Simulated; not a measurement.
Crystal: Mo2N.

```
Mo N
1.0
    -2.10000    2.10000    4.00000
     2.10000   -2.10000    4.00000
     2.10000    2.10000   -4.00000
Mo N
4 2
Direct
  0.74200 0.74200 0.00000
  0.49200 0.99200 0.50000
  0.00800 0.50800 0.50000
  0.25800 0.25800 0.00000
  0.75000 0.25000 0.50000
  0.00000 0.00000 0.00000
```

Base run:

| Quantity | Value |
| --- | --- |
| Program | unnamed code |
| Functional | r2SCAN |
| Potentials or basis | built-in PAW |
| Cutoff | 500 eV (not typed: the program's choice for these potentials) |
| k mesh | 9 × 9 × 9 |
| Occupations | fermi-dirac, width 0.05 eV |
| Spin | no spin polarisation |

Its results: band gap on the k mesh none (metal or under the smearing width); pressure 7.7 GPa; largest force 0.524 eV/Å.

**Question.** The run is repeated on the same cell with these changes: hubbard terms from none to Mo d U = 6 eV; hubbard projectors from none to ortho-atomic (the default). What comes out?

**Answer.** Band gap on the k mesh none (metal or under the smearing width); pressure 12.9 GPa; largest force 1.370 eV/Å.

Caveats: the PAW data sets come from PBE, with cores solved anew for the run's functional, which leaves a small shift of forces and pressure; U without spin polarisation on a metal has little footing (some runs); forces of over 1 eV/Å show positions far from the minimum, so gaps and moduli don't describe the material at rest (some runs).

Timing: of two timed runs behind this (inputs of 6 atoms), the shorter took 49 s of wall time and the longer 60 s, on 2 threads of Arm Neoverse V1. Launch command: `dft run input.yaml --threads 2 --pin off --max-ram 5632MiB --backend cpu --events-out ev --progress --plain --runs-dir out`. The hosts were shared, so the times are rough. The program was a development build.
